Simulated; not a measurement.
K₄BeAs₂, a database entry at a rescaled volume

```xyz
7
Lattice="2.8376 4.9149 0.0000 -2.8376 4.9149 0.0000 0.0000 -3.2766 8.5917" Properties=species:S:1:pos:R:3 pbc="T T T"
Be    0.0000    0.0000    0.0000
K     0.0000    3.2766    1.1036
K     0.0000    3.2766    7.4881
As    0.0000    0.0000    2.0581
As    0.0000    6.5532    6.5336
K     0.0000    0.0000    5.3697
K     0.0000    6.5532    3.2220
```

Single point with PBE, no spin polarisation. Cutoff 420 eV, PAW datasets, 5×5×5 Γ-centred k mesh, fermi-dirac filling (width 0.1 eV).

**Formation energy.** -0.42 eV an atom against the elements' usual phases (free molecules for gases, crystals otherwise, with no correction for O₂ or N₂), so it is bound against them; other compounds may still compete. Relaxing would lower it.
**Stress.** The pressure is 0.6 GPa (compression positive), so with the atoms held at these fractions the cell would first expand.
**Forces.** The largest is on As4 (and as large on other atoms): 0.28 eV/Å, components (0.00, 0.00, 0.28). It makes 180° with the line to a nearest neighbour, Be1 at 2.06 Å, pointing away from it.
**Electronic structure.** The gap on the k mesh is 0.94 eV; the mesh may miss the band edges, so the true gap of this level can be smaller.
**Band edges.** Within 0.7 eV of the edges, the states project mainly on As p (89 %) below the gap and on K s (65 %) and As s (17 %) above it.

Origin: a database entry at a rescaled volume. Caveats: an odd or shifted mesh can miss the band edges, so this level's true gap may be smaller.

Run time: the run behind this (7 atoms in its input) took 69 s (wall time) on one thread (processor not recorded). The program was a development build.
